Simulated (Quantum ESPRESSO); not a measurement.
# HfS2 (P-3m1) in Quantum ESPRESSO: further runs, part 3 of 4

Quantum ESPRESSO 7.5.

## (4) Wannier functions, LDA

The input, pw.in:

```
&CONTROL
  calculation = 'scf'
  prefix = 'pwscf'
  outdir = './tmp'
  pseudo_dir = './pseudo'
  tprnfor = .true.
  tstress = .true.
  disk_io = 'low'
/
&SYSTEM
  ibrav = 0
  nat = 3
  ntyp = 2
  ecutwfc = 58
  nbnd = 19
  occupations = 'smearing'
  smearing = 'fd'
  degauss = 0.00367493
/
&ELECTRONS
  conv_thr = 6d-10
  electron_maxstep = 120
  mixing_beta = 0.5
/
ATOMIC_SPECIES
Hf   178.4900 Hf.upf
S     32.0600 S.upf
CELL_PARAMETERS angstrom
   3.6396641800    0.0000000000    0.0000000000
  -1.8198320900    3.1520416411    0.0000000000
   0.0000000000    0.0000000000    6.0555624700
ATOMIC_POSITIONS crystal
Hf     0.0000000000    0.0000000000    0.0000000000
S      0.3333333333    0.6666666667    0.2360479500
S      0.6666666667    0.3333333333    0.7639520500
K_POINTS automatic
6 6 4 0 0 0
```

The input, nscf.in:

```
&CONTROL
  calculation = 'nscf'
  prefix = 'pwscf'
  outdir = './tmp'
  pseudo_dir = './pseudo'
  disk_io = 'low'
/
&SYSTEM
  ibrav = 0
  nat = 3
  ntyp = 2
  ecutwfc = 58
  nbnd = 14
  occupations = 'smearing'
  smearing = 'fd'
  degauss = 0.00367493
  nosym = .true.
  noinv = .true.
/
&ELECTRONS
  conv_thr = 1d-09
  electron_maxstep = 120
  mixing_beta = 0.5
  diago_full_acc = .true.
/
ATOMIC_SPECIES
Hf   178.4900 Hf.upf
S     32.0600 S.upf
CELL_PARAMETERS angstrom
   3.6396641800    0.0000000000    0.0000000000
  -1.8198320900    3.1520416411    0.0000000000
   0.0000000000    0.0000000000    6.0555624700
ATOMIC_POSITIONS crystal
Hf     0.0000000000    0.0000000000    0.0000000000
S      0.3333333333    0.6666666667    0.2360479500
S      0.6666666667    0.3333333333    0.7639520500
K_POINTS crystal
75
  0.00000000   0.00000000   0.00000000 1.33333333e-02
  0.00000000   0.00000000   0.33333333 1.33333333e-02
  0.00000000   0.00000000   0.66666667 1.33333333e-02
  0.00000000   0.20000000   0.00000000 1.33333333e-02
  0.00000000   0.20000000   0.33333333 1.33333333e-02
  0.00000000   0.20000000   0.66666667 1.33333333e-02
[... 67 lines left out ...]
  0.80000000   0.80000000   0.33333333 1.33333333e-02
  0.80000000   0.80000000   0.66666667 1.33333333e-02
```

The input, pw2wan.in:

```
&INPUTPP
  prefix = 'pwscf'
  outdir = './tmp'
  seedname = 'w'
  write_mmn = .true.
  write_amn = .true.
  scdm_proj = .true.
  scdm_entanglement = 'isolated'
/
```

The input, bands.in:

```
&CONTROL
  calculation = 'bands'
  prefix = 'pwscf'
  outdir = './tmp'
  pseudo_dir = './pseudo'
  disk_io = 'low'
/
&SYSTEM
  ibrav = 0
  nat = 3
  ntyp = 2
  ecutwfc = 58
  nbnd = 14
  occupations = 'smearing'
  smearing = 'fd'
  degauss = 0.00367493
/
&ELECTRONS
  conv_thr = 1d-08
  electron_maxstep = 120
  mixing_beta = 0.5
  diago_full_acc = .true.
/
ATOMIC_SPECIES
Hf   178.4900 Hf.upf
S     32.0600 S.upf
CELL_PARAMETERS angstrom
   3.6396641800    0.0000000000    0.0000000000
  -1.8198320900    3.1520416411    0.0000000000
   0.0000000000    0.0000000000    6.0555624700
ATOMIC_POSITIONS crystal
Hf     0.0000000000    0.0000000000    0.0000000000
S      0.3333333333    0.6666666667    0.2360479500
S      0.6666666667    0.3333333333    0.7639520500
K_POINTS crystal
87
  0.00000000   0.00000000   0.00000000 1
  0.04166700   0.00000000   0.00000000 1
  0.08333300   0.00000000   0.00000000 1
  0.12500000   0.00000000   0.00000000 1
  0.16666700   0.00000000   0.00000000 1
  0.20833300   0.00000000   0.00000000 1
[... 79 lines left out ...]
  0.33333300   0.33333300   0.41666700 1
  0.33333300   0.33333300   0.50000000 1
```

The input, w.win:

```
num_wann = 8
num_bands = 8
auto_projections = true
num_iter = 0
conv_tol = 1.0d-9
conv_window = 4
num_print_cycles = 40
fermi_energy = 6.9901
bands_plot = true
write_hr = true
mp_grid = 5 5 3
exclude_bands = 1-4,13-14
begin unit_cell_cart
ang
  3.6396641800   0.0000000000   0.0000000000
 -1.8198320900   3.1520416411   0.0000000000
  0.0000000000   0.0000000000   6.0555624700
end unit_cell_cart
begin atoms_frac
Hf   0.0000000000   0.0000000000   0.0000000000
S    0.3333333333   0.6666666667   0.2360479500
S    0.6666666667   0.3333333333   0.7639520500
end atoms_frac
begin kpoint_path
G   0.0000000000   0.0000000000   0.0000000000  M   0.5000000000   0.0000000000   0.0000000000
M   0.5000000000   0.0000000000   0.0000000000  K   0.3333333333   0.3333333333   0.0000000000
K   0.3333333333   0.3333333333   0.0000000000  G   0.0000000000   0.0000000000   0.0000000000
G   0.0000000000   0.0000000000   0.0000000000  A   0.0000000000   0.0000000000   0.5000000000
A   0.0000000000   0.0000000000   0.5000000000  L   0.5000000000   0.0000000000   0.5000000000
L   0.5000000000   0.0000000000   0.5000000000  H   0.3333333333   0.3333333333   0.5000000000
H   0.3333333333   0.3333333333   0.5000000000  A   0.0000000000   0.0000000000   0.5000000000
L   0.5000000000   0.0000000000   0.5000000000  M   0.5000000000   0.0000000000   0.0000000000
K   0.3333333333   0.3333333333   0.0000000000  H   0.3333333333   0.3333333333   0.5000000000
end kpoint_path
bands_num_points = 12
begin kpoints
  0.00000000   0.00000000   0.00000000
  0.00000000   0.00000000   0.33333333
  0.00000000   0.00000000   0.66666667
  0.00000000   0.20000000   0.00000000
  0.00000000   0.20000000   0.33333333
  0.00000000   0.20000000   0.66666667
[... 67 lines left out ...]
  0.80000000   0.80000000   0.33333333
  0.80000000   0.80000000   0.66666667
end kpoints
```

Potentials or basis: PseudoDojo 0.4.1 SR LDA standard.

Command:

```bash
> OMP_NUM_THREADS=1 pw.x -in pw.in > pw.out
> OMP_NUM_THREADS=1 pw.x -in nscf.in > nscf.out
> wannier90.x -pp w
> OMP_NUM_THREADS=1 pw2wannier90.x -in pw2wan.in > pw2wan.out
> wannier90.x w
> OMP_NUM_THREADS=1 pw.x -in bands.in > bands.out
```

pw.out:

```text
This program is part of the open-source Quantum ESPRESSO suite
     for quantum simulation of materials; please cite
[... 9 lines left out ...]
     --------------------
     sticks:   dense  smooth     PW     G-vecs:    dense   smooth      PW
     Sum         757     757    223                27991    27991    4477

     Using Slab Decomposition

     bravais-lattice index     =            0
     lattice parameter (alat)  =       6.8780  a.u.
     unit-cell volume          =     468.8181 (a.u.)^3
     number of atoms/cell      =            3
     number of atomic types    =            2
     number of electrons       =        24.00
     number of Kohn-Sham states=           19
     kinetic-energy cutoff     =      58.0000  Ry
     charge density cutoff     =     232.0000  Ry
     scf convergence threshold =      6.0E-10
     mixing beta               =       0.5000
     number of iterations used =            8  plain     mixing
     Exchange-correlation= SLA  PW   NOGX NOGC
                           (   1   4   0   0   0   0   0)

     celldm(1)=   6.877968  celldm(2)=   0.000000  celldm(3)=   0.000000
     celldm(4)=   0.000000  celldm(5)=   0.000000  celldm(6)=   0.000000

     crystal axes: (cart. coord. in units of alat)
               a(1) = (   1.000000   0.000000   0.000000 )
               a(2) = (  -0.500000   0.866025   0.000000 )
               a(3) = (   0.000000   0.000000   1.663770 )

     reciprocal axes: (cart. coord. in units 2 pi/alat)
               b(1) = (  1.000000  0.577350 -0.000000 )
               b(2) = (  0.000000  1.154701  0.000000 )
               b(3) = (  0.000000 -0.000000  0.601045 )

     PseudoPot. # 1 for Hf read from file:
     Hf.upf
     Pseudo is Norm-conserving + core correction, Zval = 12.0
     Generated using ONCVPSP code by D. R. Hamann
     Using radial grid of 1618 points,  8 beta functions with:
                l(1) =   0
                l(2) =   0
                l(3) =   1
                l(4) =   1
                l(5) =   2
                l(6) =   2
                l(7) =   3
                l(8) =   3

     PseudoPot. # 2 for S  read from file:
     S.upf
     Pseudo is Norm-conserving + core correction, Zval =  6.0
     Generated using ONCVPSP code by D. R. Hamann
     Using radial grid of 1132 points,  6 beta functions with:
                l(1) =   0
                l(2) =   0
                l(3) =   1
                l(4) =   1
                l(5) =   2
                l(6) =   2

     atomic species   valence    mass     pseudopotential
     Hf               12.00   178.49000     Hf( 1.00)
     S                 6.00    32.06000     S ( 1.00)

     12 Sym. Ops., with inversion, found

   Cartesian axes

     site n.     atom                  positions (alat units)
         1        Hf     tau(   1) = (   0.0000000   0.0000000   0.0000000  )
         2        S      tau(   2) = (  -0.0000000   0.5773503   0.3927294  )
         3        S      tau(   3) = (   0.5000000   0.2886751   1.2710402  )

     number of k points=    24  Fermi-Dirac smearing, width (Ry)=  0.0037
                       cart. coord. in units 2pi/alat
        k(    1) = (   0.0000000   0.0000000   0.0000000), wk =   0.0138889
        k(    2) = (   0.0000000   0.0000000   0.1502612), wk =   0.0277778
        k(    3) = (   0.0000000   0.0000000  -0.3005224), wk =   0.0138889
        k(    4) = (   0.0000000   0.1924501   0.0000000), wk =   0.0833333
        k(    5) = (   0.0000000   0.1924501   0.1502612), wk =   0.0833333
        k(    6) = (   0.0000000   0.1924501  -0.3005224), wk =   0.0833333
[... 16 lines left out ...]
        k(   23) = (   0.0000000   0.3849002  -0.1502612), wk =   0.0833333
        k(   24) = (  -0.1666667   0.4811252  -0.1502612), wk =   0.1666667

     Dense  grid:    27991 G-vectors     FFT dimensions: (  36,  36,  60)

     Initial potential from superposition of free atoms

     starting charge      23.9985, renormalised to      24.0000
     Starting wfcs are   18 randomized atomic wfcs +    1 random wfcs

     Self-consistent Calculation

     iteration #  1     ecut=    58.00 Ry     beta= 0.50
     Davidson diagonalization with overlap
     ethr =  1.00E-02,  avg # of iterations =  4.8

     Threshold (ethr) on eigenvalues was too large:
     Diagonalizing with lowered threshold

     Davidson diagonalization with overlap
     ethr =  8.46E-04,  avg # of iterations =  1.1

     total energy              =    -157.42515695 Ry
     estimated scf accuracy    <       0.20161709 Ry

     iteration #  2     ecut=    58.00 Ry     beta= 0.50
     Davidson diagonalization with overlap
     ethr =  8.40E-04,  avg # of iterations =  2.3
[... 11 lines left out ...]
     iteration #  4     ecut=    58.00 Ry     beta= 0.50
     Davidson diagonalization with overlap
     ethr =  5.66E-05,  avg # of iterations =  2.2

     total energy              =    -157.47623368 Ry
     estimated scf accuracy    <       0.00070675 Ry

     iteration #  5     ecut=    58.00 Ry     beta= 0.50
     Davidson diagonalization with overlap
     c_bands:  1 eigenvalues not converged
     ethr =  2.94E-06,  avg # of iterations =  6.5

     total energy              =    -157.47629629 Ry
     estimated scf accuracy    <       0.00008715 Ry

     iteration #  6     ecut=    58.00 Ry     beta= 0.50
     Davidson diagonalization with overlap
     ethr =  3.63E-07,  avg # of iterations =  2.4

     total energy              =    -157.47631824 Ry
     estimated scf accuracy    <       0.00000130 Ry
[... 19 lines left out ...]
     total energy              =    -157.47631881 Ry
     estimated scf accuracy    <          4.0E-09 Ry

     iteration # 10     ecut=    58.00 Ry     beta= 0.50
     Davidson diagonalization with overlap
     ethr =  1.67E-11,  avg # of iterations =  2.2

     End of self-consistent calculation

          k = 0.0000 0.0000 0.0000 (  3489 PWs)   bands (ev):

   -55.5067 -24.1634 -24.0577 -24.0577  -6.4914  -4.8057   1.8670   3.7039
     3.7039   6.4180   6.4539   6.4539   8.3620   8.3620   9.0262  11.6840
    11.9894  11.9894  12.2176

          k = 0.0000 0.0000 0.1503 (  3508 PWs)   bands (ev):

   -55.5067 -24.1635 -24.0577 -24.0577  -6.4160  -4.9436   2.2520   3.7168
     3.7168   5.6351   6.4079   6.4079   8.3468   8.3468   9.2021  12.1453
    12.1453  12.3096  12.5356
[... 37 lines left out ...]
          k = 0.0000 0.3849-0.3005 (  3490 PWs)   bands (ev):

   -55.5020 -24.2028 -24.1350 -24.0905  -5.4094  -5.0110   2.2563   2.9470
     3.9838   4.2864   5.3896   5.6055   7.7196  10.0499  10.2873  12.0285
    12.2040  12.9952  13.5498

          k = 0.0000-0.5774 0.0000 (  3498 PWs)   bands (ev):

   -55.5004 -24.2499 -24.1256 -24.1014  -5.2329  -4.7941   1.6318   3.6219
     4.0189   4.0495   4.7037   5.2465   7.6789  10.3850  10.3868  12.6471
    12.8806  12.9876  14.3164

          k = 0.0000-0.5774 0.1503 (  3496 PWs)   bands (ev):

   -55.5004 -24.2499 -24.1256 -24.1014  -5.2644  -4.7518   1.5880   3.3123
     3.9610   4.1368   5.1653   5.3400   7.6239  10.3819  10.4012  12.1981
    12.6365  13.3115  13.6872

          k = 0.0000-0.5774-0.3005 (  3500 PWs)   bands (ev):

   -55.5004 -24.2499 -24.1256 -24.1014  -5.2915  -4.7136   1.5406   3.1378
     3.9096   4.1733   5.4282   5.5841   7.5264  10.3763  10.4256  12.1270
    12.4302  12.7098  14.0034

          k = 0.1667 0.2887 0.0000 (  3481 PWs)   bands (ev):

   -55.5028 -24.1694 -24.1402 -24.0943  -5.6598  -4.9243   2.8387   3.1888
     3.4553   4.1320   4.8553   5.9914   8.6118   9.2060  10.3383  11.3505
    12.5550  14.5472  14.6387
[... 55 lines left out ...]
          k = 0.0000 0.3849-0.1503 (  3482 PWs)   bands (ev):

   -55.5020 -24.2028 -24.1350 -24.0905  -5.4066  -5.0224   2.4357   3.0961
     4.0157   4.0492   5.2634   5.2801   7.8226  10.0315  10.1608  12.4814
    12.6642  12.9899  14.4100

          k =-0.1667 0.4811-0.1503 (  3492 PWs)   bands (ev):

   -55.5004 -24.2250 -24.1284 -24.1242  -5.1110  -4.9285   2.1085   3.0829
     3.8946   4.2357   4.4949   5.0816   8.5708   9.7500  10.3647  11.8880
    13.3068  13.4692  14.4347

     the Fermi energy is     7.0081 ev

!    total energy              =    -157.47631881 Ry
     estimated scf accuracy    <          9.3E-12 Ry
     smearing contrib. (-TS)   =      -0.00000017 Ry
     internal energy E=F+TS    =    -157.47631864 Ry

     The total energy is F=E-TS. E is the sum of the following terms:
     one-electron contribution =     -60.51669895 Ry
     hartree contribution      =      37.07716018 Ry
     xc contribution           =     -40.92003937 Ry
     ewald contribution        =     -93.11674049 Ry

     convergence has been achieved in  10 iterations

     Forces acting on atoms (cartesian axes, Ry/au):

     atom    1 type  1   force =     0.00000000    0.00000000    0.00000000
     atom    2 type  2   force =    -0.00000000    0.00000000   -0.01209840
     atom    3 type  2   force =     0.00000000   -0.00000000    0.01209840

     Total force =     0.017110     Total SCF correction =     0.000006

     Computing stress (Cartesian axis) and pressure

          total   stress  (Ry/bohr**3)                   (kbar)     P=      -45.36
  -0.00034587  -0.00000000   0.00000000          -50.88       -0.00        0.00
  -0.00000000  -0.00034587   0.00000000           -0.00      -50.88        0.00
   0.00000000   0.00000000  -0.00023338            0.00        0.00      -34.33

=------------------------------------------------------------------------------=
   JOB DONE.
=------------------------------------------------------------------------------=
```

Run time: 2.2 min. Hardware: 1 thread of Arm Neoverse V2, shared host; peak memory 0.1 GiB.

What came out:

* Free energy: -2142.5745 eV
* Pressure: -4.5 GPa
* Largest force: 0.311 eV/Å
* Band gap on the k mesh: 1.07 eV, indirect (least direct gap 1.84 eV)
* Band gap along the path: 1.04 eV, indirect (least direct gap 1.84 eV)
* Total Wannier spread: 13.60 Å² over 8 functions
* RMS miss of the Wannier bands: 0.037 eV

Forces on the atoms (eV/Å):
```
Hf   0.000  0.000  0.000
S    0.000  0.000 -0.311
S    0.000  0.000  0.311
```

Stress tensor (GPa, compression positive):
```
-5.09  0.00  0.00
 0.00 -5.09  0.00
 0.00  0.00 -3.43
```

Levels at the corners of the path, in eV from the valence-band top:
```tsv
point	band 10	band 11	band 12	band 13	band 14
Γ	-0.07	-0.03	-0.03	1.88	1.88
M	-2.44	-1.78	-1.24	1.19	3.90
K	-2.05	-2.05	-1.63	2.45	3.61
Γ	-0.07	-0.03	-0.03	1.88	1.88
A	-1.68	-0.12	-0.12	1.85	1.85
L	-2.31	-1.06	-0.90	1.04	3.89
H	-2.06	-1.77	-1.77	2.63	3.31
A	-1.68	-0.12	-0.12	1.85	1.85
L	-2.31	-1.06	-0.90	1.04	3.89
M	-2.44	-1.78	-1.24	1.19	3.90
K	-2.05	-2.05	-1.63	2.45	3.61
H	-2.06	-1.77	-1.77	2.63	3.31
```

Wannier functions:
```csv
function,nearest atom,distance (Å),spread (Å²),on-site energy from the reference level (eV)
1,2 S,0.71,1.61,-5.79
2,3 S,0.71,1.59,-5.86
3,2 S,0.69,1.62,-5.74
4,3 S,0.68,1.66,-5.50
5,2 S,0.64,1.69,-5.32
6,3 S,0.66,1.69,-5.29
7,3 S,0.26,1.84,-4.42
8,2 S,0.24,1.89,-4.20
```

Parts of the spread (Å²): invariant 11.28, diagonal 0.032, off-diagonal 2.29, total 13.60. Against the direct bands the interpolation misses by 37 meV (root mean square) and 135 meV at most, for states up to 1 eV over the reference level.

Caveat: spin-orbit coupling is left out, which moves the levels of the heavy elements.

[end of part 3 of 4]
